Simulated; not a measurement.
# Run times of several calculations on InAs with Sb replacing As

InAs with Sb replacing As, neutral cell. Cell: 54 atoms, space group F-43m, a = 12.804 Å, b = 12.804 Å, c = 12.804 Å, α = 60.00°, β = 60.00°, γ = 60.00°.

All runs are DFT with the program on 4 threads of AMD EPYC 9R14 (Zen 4) (x86_64; 16 cores open to the job, memory cap 10.0 GiB, no GPU), a shared host.

Problem. Rank the runs by wall time, shortest first.
A. single point at relaxed positions, r2SCAN, 500 eV, 2×2×2 k-points, smearing 0.01 eV
B. relaxation of the ions, PBE, 420 eV, 2×2×2 k-points, smearing 0.01 eV
C. single point, PBE, 420 eV, 2×2×2 k-points, smearing 0.01 eV

Solution. C (50 s, 8.6 GiB), A (93 s, 7.5 GiB), B (2.3 min, 7.9 GiB).
